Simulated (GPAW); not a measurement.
Crystal: TiO2.

```
CELL_PARAMETERS angstrom
4.59984 0.00000 0.00000
0.00000 4.59984 0.00000
0.00000 0.00000 2.95921
ATOMIC_POSITIONS crystal
Ti 0.00000 0.00000 0.50000
Ti 0.50000 0.50000 0.00000
O 0.30432 0.30432 0.50000
O 0.19568 0.80432 0.00000
O 0.80432 0.19568 0.00000
O 0.69568 0.69568 0.50000
```

The cell is a database's computed one.

| Property | Result |
| --- | --- |
| Program | GPAW 26.7.0 |
| Task | relaxation of cell and atoms |
| Functional | revPBE |
| Dispersion | D3 |
| Potentials or basis | the program's PAW data sets (release 1.2.1) made for this functional |
| Cutoff | 800 eV |
| Basis | pw |
| k mesh | 4 × 4 × 6 |
| Occupations | fermi-dirac, width 0.05 eV |
| Spin | no spin polarisation |

At the start: pressure 4.4 GPa; volume 10.44 Å³/atom.

How do energy, volume and symmetry change on relaxing?

Over 15 steps the energy falls by 3.3 meV/atom and the volume is 10.64 Å³/atom (+2.0 %); space group P4_2/mnm (No. 136, to 0.05 Å).

The path:
```tsv
step	energy change (eV)	largest force (eV/Å)	pressure (GPa)	volume (Å³)
1	0.0000	0.0948	4.42	62.61
2	-0.0029	0.0677	4.02	62.70
3	-0.0075	0.0212	3.27	62.88
4	-0.0123	0.0312	2.27	63.12
5	-0.0158	0.0724	1.15	63.41
6	-0.0180	0.0864	0.07	63.71
7	-0.0189	0.0665	-0.82	63.99
8	-0.0189	0.0629	-0.79	63.98
9	-0.0190	0.0559	-0.75	63.98
10	-0.0191	0.0459	-0.68	63.96
11	-0.0193	0.0334	-0.59	63.95
12	-0.0195	0.0192	-0.48	63.93
13	-0.0196	0.0042	-0.36	63.91
14	-0.0196	0.0102	-0.23	63.88
15	-0.0196	0.0233	-0.10	63.85
```

Final structure:
```yaml
crystal:
  lattice:
    - [4.63517, 0.00000, 0.00000]
    - [0.00000, 4.63517, 0.00000]
    - [0.00000, 0.00000, 2.97205]
  atoms:
    - { symbol: Ti, position: [0.00000, 0.00000, 0.50000] }
    - { symbol: Ti, position: [0.50000, 0.50000, 0.00000] }
    - { symbol: O, position: [0.30447, 0.30447, 0.50000] }
    - { symbol: O, position: [0.19553, 0.80447, 0.00000] }
    - { symbol: O, position: [0.80447, 0.19553, 0.00000] }
    - { symbol: O, position: [0.69553, 0.69553, 0.50000] }
```

Caveat: the k mesh is coarse; the real-space grid changes only in steps as the cell moves.

Timing: the revPBE+D3 cell relaxation behind this (6 atoms in its input) took 9.9 min of wall time on one thread of Arm Neoverse V2. The host was shared, so the time is rough.
